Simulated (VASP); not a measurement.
Input of a VASP 6.6.1 run:

Contents of INCAR:

```
ALGO = Normal
EDIFF = 1E-6
ENCUT = 520
GGA = PE
ISIF = 2
ISMEAR = 0
ISPIN = 2
LASPH = T
LCHARG = F
LDAU = T
LDAUJ = 0 0
LDAUL = 2 -1
LDAUPRINT = 1
LDAUTYPE = 2
LDAUU = 4 0
LMAXMIX = 4
LORBIT = 11
LREAL = F
LWAVE = F
MAGMOM = 1 -0.5 0 0
NBANDS = 28
NELM = 120
PREC = Accurate
SIGMA = 0.05
```

The input KPOINTS:

```
k-points
0
Gamma
  6 6 4
```

File POSCAR:

```
NiS
1.0
    3.4250012100      0.0000000000      0.0000000000
   -1.7125006100      2.9661380600      0.0000000000
    0.0000000000      0.0000000000      5.3399998700
Ni S
2 2
Direct
    0.0000000000      0.0000000000      0.0000000000
    0.0000000000      0.0000000000      0.5000000000
    0.3333333333      0.6666666667      0.2500000000
    0.6666666667      0.3333333333      0.7500000000
```

Potentials or basis: VASP PAW PBE potentials, release 64 (Ni, S).

The run is started by

```console
$ cat potpaw_PBE.64/Ni/POTCAR potpaw_PBE.64/S/POTCAR > POTCAR
$ mpirun -np 1 vasp_std > vasp.out
```

Q: Estimate the net moment.

A: 0.00 μB per cell.

Q: What does it give for the pressure?

A: 6.5 GPa.

Q: What does it give for the band gap on the k mesh?

A: 0.89 eV, indirect (least direct gap 1.25 eV).

Stress tensor (GPa, compression positive):
```
6.48 0.00 0.00
0.00 6.48 0.00
0.00 0.00 6.64
```

A k mesh can miss the band edges. The state reached can hang on the start; a lower one may exist.

Run time: the PBE+U single point behind this (4 atoms in its input) took 2.1 min (wall time) on one MPI rank of AMD EPYC 7R43 (Zen 3). The host was shared, so the time is rough.
